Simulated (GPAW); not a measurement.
Runs of GPAW 26.7.0 on DyN. The structure is cubic, space group Fm-3m (No. 225). Conventional cell: a = 4.905 Å, b = 4.905 Å, c = 4.905 Å, α = 90.00°, β = 90.00°, γ = 90.00°. Dy (site symmetry m-3m) is surrounded by 6 N at 2.45 Å. N (site symmetry m-3m) has 6 Dy at 2.45 Å as nearest neighbours. 

```csv
task,level,potentials or basis,k mesh,cutoff (eV),band path,band points,grid spacing,moment (μB),V0 of scaled cells (Å³/atom),B0 (GPa)
equation of state,PBE+D3(BJ),"GPAW PAW data sets (gpaw-data 1.2.1), pw",7 × 7 × 7,800,-,-,-,-,(b),154
equation of state,PBE,"GPAW PAW data sets (gpaw-data 1.2.1), pw",7 × 7 × 7,800,-,-,-,-,14.55,143
band structure,PBE,"GPAW PAW data sets (gpaw-data 1.2.1), fd",7 × 7 × 7,-,"GXWKGLUWLK,UX",100,0.2 Å,(a),-,-
single point,PBE,"GPAW PAW data sets (gpaw-data 1.2.1), pw",9 × 9 × 9,800,-,-,-,5.02,-,-
```

Alike in all rows: spin collinear, ferromagnetic start; cell as given; smearing fermi-dirac 0.05 eV.

Q: Estimate the missing entries.

A: (a) 5.03; (b) 14.14.

Caveats: one-centre terms of the f shell are cut off; the magnetic or orbital state may not be the lowest; without U or exact exchange the f levels are misplaced, which can close gaps and shift moments and volumes; this data set isn't filtered on real-space grids, so forces and energies are noisy (some runs).

Wall times with 2 atoms in the input: PBE single point, 2.2 min; PBE band structure, 3.2 min; PBE+D3(BJ) equation of state, 5.2 min; PBE equation of state, 5.3 min. They ran on one thread of Arm Neoverse V2. The times give a sense of scale, and aren't a controlled comparison. The hosts were shared with other jobs, which can slow a run.
